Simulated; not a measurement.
# A series in volume per atom on Zr

All results are calculated. Periodic Kohn-Sham DFT of a crystal at fixed atoms; pressure and stress are positive in compression; the energy is the free energy less that of spherical unpolarised free atoms; site moments are those in the method's own spheres, positive along +z.

Cell of the first row (space group Im-3m, No. 229):
```
Zr
1.0
     -1.7731     1.7731     1.7731
      1.7731    -1.7731     1.7731
      1.7731     1.7731    -1.7731
Zr
1
Direct
  0.00000 0.00000 0.00000
```

Settings of every row: method frozen-core PAW; functional PBE; relativity scalar; k mesh 14x14x14; filling fermi-dirac; smearing width 0.08 eV; wave cutoff 420 eV; paw set soft_2.

Atom start moment: 0 on all atoms.

| row | volume per atom (Å³) | pressure (GPa) |
| --- | --- | --- |
| 1 | 22.296 | ? |
| 2 | 22.533 | 1.258 |
| 3 | 22.77 | 0.323 |
| 4 | 23.245 | -1.432 |
| 5 | 23.482 | -2.255 |
| 6 | 23.719 | -3.044 |
| 7 | 23.956 | -3.801 |
| 8 | 24.193 | -4.525 |
| 9 | 24.668 | -5.885 |
| 10 | 24.905 | -6.522 |
| 11 | 25.142 | -7.133 |

Question: what pressure should row 1 give?

Worked fit of pressure. Take u = (V_r/V)^(2/3) − 1 with V_r = 23.837 Å³ an atom, which is twice the finite (Eulerian) strain; such expansions in the strain, on which the Birch-Murnaghan equation of state is built, carry the rest volume and the bulk modulus. The shown rows have u = 0.03822, 0.031, 0.01691, 0.01005, 0.00331, -0.00331, -0.00983, -0.02259, -0.0288, -0.03491. Least squares give pressure = −3.4244 + 113.999 × u + 222.8 × u² GPa; a straight line predicts inner rows, each left out in turn, worse (root mean square 0.11 against 0.0014 GPa). The rows lie off it by 0.000, -0.001, 0.001, 0.001, 0.001, -0.002, -0.002, 0.001, 0.001, 0.000. The pressure vanishes at u = 0.0285, or V = 22.85 Å³ an atom, and there the bulk modulus at fixed shape and fractions is B = −V dP/dV = (2/3)(1 + u) dP/du = 86.9 GPa. The withheld row has u = 0.04556, so the fit gives −3.4244 + 113.999 × (0.04556) + 222.8 × (0.04556)² = 2.232 GPa.

The calculation gave 2.234 GPa. The fit lies 0.002 GPa (0.021 % of the column's range) below it; its largest miss of a shown row is 0.002 GPa. This row lies beyond the range of the fit.

Run times: 11 timed runs behind this took 2 to 6.5 s of wall time each (median 2.2 s), on one thread of Arm Neoverse V2. Launch command: `dft run input.yaml --threads 1 --pin off --max-ram 3072MiB --backend cpu --events-out ev --progress --plain --runs-dir out`. The hosts were shared, so the times are rough. The program was a development build.
